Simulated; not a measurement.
# TbSe (Fm-3m): equation of state

How stiff is TbSe in PBEsol, and what volume does it want? The cell is scaled to several volumes.

Everything below comes from runs of the program. Logs are shortened: lines on timing, memory, paths and dates and some standing lists are left out, and cuts for length are marked.

## 1. The structure

It takes space group Fm-3m (No. 225, cubic). The conventional cell has a = 5.741 Å, b = 5.741 Å, c = 5.741 Å, α = 90.00°, β = 90.00°, γ = 90.00°. Tb (site symmetry m-3m) has 6 Se at 2.87 Å as nearest neighbours. Around Se (site symmetry m-3m) lie 6 Tb at 2.87 Å.

## 2. Equation of state, PBEsol, collinear spin, ferromagnetic start

Potentials or basis: all-electron LAPW, scalar-relativistic.

No new run: the results of the series are fitted here.

The run converged, but a check on its numbers failed (symmetry, net force, bounds or a known fault of this set-up), so they aren't taken as properties of the crystal.

The PBEsol equation of state behind this (2 atoms in its input) took 17 min on 2 threads of Arm Neoverse V1. The host was shared, and the program was a development build.
